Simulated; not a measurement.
Trial inputs on Sr2HN

All trials start from this input:

```yaml
crystal:
  lattice:
    - [1.9067488437, 1.1008619582, 6.302261]
    - [-1.9067488437, 1.1008619582, 6.302261]
    - [0.0, -2.2017239163, 6.302261]
  atoms:
    - { symbol: Sr, position: [0.76125588, 0.76125588, 0.76125588] }
    - { symbol: Sr, position: [0.23874412, 0.23874412, 0.23874412] }
    - { symbol: H, position: [0.0, 0.0, 0.0] }
    - { symbol: "N", position: [0.5, 0.5, 0.5] }
basis:
  ecutwfc: 420
kpoints:
  mp_grid: { grid: [6, 6, 6] }
hamiltonian:
  xc: pbe
scf:
  occupations: { method: gaussian, width: 0.1 }
output:
  forces: true
  stress: true
  eigenvalues: true
```

Command:

```bash
dft run input.yaml --threads 1 --pin off --max-ram 1331MiB --backend cpu --events-out ev --progress --plain --runs-dir out
```

The run converges in 6 SCF iterations on 32 irreducible k-points: pressure 0.40 GPa, largest force 0.018 eV/Å, gap on the sampled k-points 1.82 eV.

Settings here are deliberately varied, not converged. Each trial's input is given as a difference from the reference's; energies are extrapolated to zero smearing where there is one, and pressure is positive in compression.

Trial 1:

```diff
 hamiltonian:
-  xc: pbe
+  xc: blyp
 scf:
+  convergence: { dr2_threshold: "1e-10 eV" }
```

The run converges in 9 SCF iterations on 32 irreducible k-points: pressure 2.14 GPa, largest force 0.129 eV/Å, gap on the sampled k-points 1.96 eV. Forces of BLYP on these PAW sets can be off by 10 %.

Wall time of the runs with 4 atoms in the input: PBE single point, 6 s; BLYP single point, 7.9 s. They ran on one thread (processor not recorded). This isn't a like-for-like benchmark. The program was a development build.
